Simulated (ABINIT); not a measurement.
SiC (Moissanite 3C):

```
Si C
1.0
     0.00000    2.17900    2.17900
     2.17900    0.00000    2.17900
     2.17900    2.17900    0.00000
Si C
1 1
Direct
  0.00000 0.00000 0.00000
  0.75000 0.75000 0.75000
```

Base run:

| Item | Value |
| --- | --- |
| Program | ABINIT 10.8.3 (patched build) |
| Functional | PBE |
| Potentials or basis | JTH PAW PBE v2.0 |
| Cutoff | 517 eV |
| k mesh | 10 × 10 × 10 |
| Occupations | fermi-dirac, width 0.05 eV |
| Spin | no spin polarisation |

Its results: band gap on the k mesh 1.36 eV, indirect (least direct gap 4.57 eV); pressure 2.7 GPa.

Q: After a change of settings the same cell gave: band gap on the k mesh 1.38 eV, indirect (least direct gap 4.53 eV); pressure 3.5 GPa. Which change was it?
A. functional from PBE to BP86; potentials or basis from JTH PAW PBE v2.0 to PseudoDojo NC SR PBE v0.4.1 standard; cutoff from 517 eV to 1116 eV
B. functional from PBE to LDA; potentials or basis from JTH PAW PBE v2.0 to PseudoDojo NC SR LDA v0.4 stringent; cutoff from 517 eV to 1116 eV
C. potentials or basis from JTH PAW PBE v2.0 to SG15 NC PBE v1.2; cutoff from 517 eV to 1116 eV
D. functional from PBE to AM05; potentials or basis from JTH PAW PBE v2.0 to PseudoDojo NC SR PBEsol v0.4.1 standard; cutoff from 517 eV to 1116 eV

A: C.

Not every run made on this cell is shown here.

Time and hardware: 11 timed runs behind this (inputs of 2 atoms) took 3.5 s to 3 min of wall time each (median 42 s), on one thread of various AMD EPYC and Arm Neoverse processors. For example: PBE single point (2 runs), 3.5 to 9.1 s each; BP86 band structure (2 runs), 26 to 54 s each; LDA band structure, 42 s; AM05 band structure, 70 s. Each time covers all that its run computed. The hosts were shared with other jobs, which can slow a run.
